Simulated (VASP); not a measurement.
Wanted: the native input for a VASP 6.6.1 run.

| Property | Result |
| --- | --- |
| Task | single point |
| Functional | vdW-DF |
| Potentials or basis | VASP PAW PBE potentials, release 54 (Hf, H) |
| Cutoff | 500 eV |
| k mesh | 11 × 11 × 11 |
| Occupations | fermi-dirac, width 0.05 eV |
| Spin | no spin polarisation |
| Further INCAR settings | ALGO = Normal; EDIFF = 1e-06; NBANDS = 10 |

The structure of HfH2 lies in POSCAR:

```
HfH2
1.0
   -1.7390000000      1.7390000000      2.1805000000
    1.7390000000     -1.7390000000      2.1805000000
    1.7390000000      1.7390000000     -2.1805000000
Hf H
1 2
Cartesian
    0.0024241660     -0.0308116020     -0.0099692460
    1.7004185460      0.0187498980      1.1220634950
   -0.0551975990      1.7023610090      1.0893625365
```

The cell isn't the ideal one: atoms moved at random, drawn with an rms of 0.05 Å.

These files were run (other wordings do the same):

INCAR

```
PREC = Accurate
ENCUT = 500
EDIFF = 1E-6
ISMEAR = -1
SIGMA = 0.05
LREAL = False
LASPH = True
NELM = 60
ALGO = Normal
ISIF = 2
LWAVE = False
LCHARG = False
GGA = RE
LUSE_VDW = True
AGGAC = 0.0
NBANDS = 10
```

KPOINTS

```
regular mesh
0
Gamma
  11 11 11
```

Potentials or basis: VASP PAW PBE potentials, release 54 (Hf, H).

The run is started by

```sh
$ cat potpaw_PBE.54/Hf/POTCAR potpaw_PBE.54/H/POTCAR > POTCAR
$ mpirun -np 1 vasp_std > vasp.out
```

Results of the run:

- Pressure: 3.4 GPa
- Largest force: 0.493 eV/Å
- Band gap on the k mesh: none (metal or under the smearing width)

Caveat: the PAW data sets were made with another functional, which shifts forces and pressure a little.

It took 49 s on 1 thread of Intel(R) Xeon(R) 6975P-C (Granite Rapids) (shared host), peak memory 0.43 GiB.
